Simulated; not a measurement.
Runs of the program on Ni. The structure is cubic, space group Im-3m (No. 229). Conventional cell: a = 2.767 Å, b = 2.767 Å, c = 2.767 Å, α = 90.00°, β = 90.00°, γ = 90.00°. Ni (site symmetry m-3m) is surrounded by 8 Ni at 2.40 Å. This isn't the form of Ni at room conditions, which is fcc.

| task | level | potentials or basis | U | fixed moment (μB) | cutoff (eV) | smearing | driver | hubbard projectors | double counting | points for each segment of the path | other keys | gap on the mesh (eV) | pressure (GPa) | moment (μB) |
| --- | --- | --- | --- | --- | --- | --- | --- | --- | --- | --- | --- | --- | --- | --- |
| density of states | revPBE+d4+U | as the typed override names | Ni d U = 1 eV | - | 1333 | methfessel-paxton 0.1 eV | chain | all-electron-ortho-atomic | fll (the default) | - | hamiltonian.pseudopotentials = kind nc, accuracy standard; … | none | 0.7 | (a) |
| ladder of functionals | PBEsol+D4+U | built-in PAW | Ni d U = 4.5 eV | - | 420 | tetrahedron | - | all-electron-atomic | fll | - | - | none | -8.7 | 0.52 |
| ladder of functionals | PBEsol+D4+U | built-in PAW | Ni d U = 4.5 eV | - | 420 | tetrahedron | chain | all-electron-atomic | fll | - | - | none | -8.7 | 0.52 |
| band structure | r2SCAN+D4+U | built-in PAW accurate | Ni d U = 3.5 eV | 2 | 1080 | fermi-dirac 0.1 eV | chain | all-electron-ortho-atomic | fll (the default) | 14 | basis.ecutrho_ratio = 4; scf.mixing.algorithm = msr1; … | - | 53.2 | 2.00 |

Alike in all rows: spin collinear, ferromagnetic start; cell as given; k mesh 13 × 13 × 13.

Problem. Estimate the missing entries.

Solution. (a) 0.59.

Caveats: the magnetic or orbital state may not be the lowest; the U is typed as a test and isn't derived for this compound; pairwise dispersion overbinds metals, which lowers pressure and volume (some runs); with tetrahedron occupations forces and stress needn't match the slope of the energy (some runs); the PAW data sets come from PBE, with cores solved anew for the run's functional, which leaves a small shift of forces and pressure (some runs); the pressure on the cell as given is tens of GPa (some runs); the PAW data sets were made with another functional, which shifts forces and pressure a little (some runs).

A gap of «none» marks a metal or a gap under the smearing width.

Runs at the PBE level aren't shown here.

Time and hardware: 4 timed runs behind this took 3.6 to 85 s of wall time each, on 2 threads of Arm Neoverse V1. Of these: r2SCAN+D4+U band structure, 85 s. The hosts were shared with other jobs. The program was a development build.
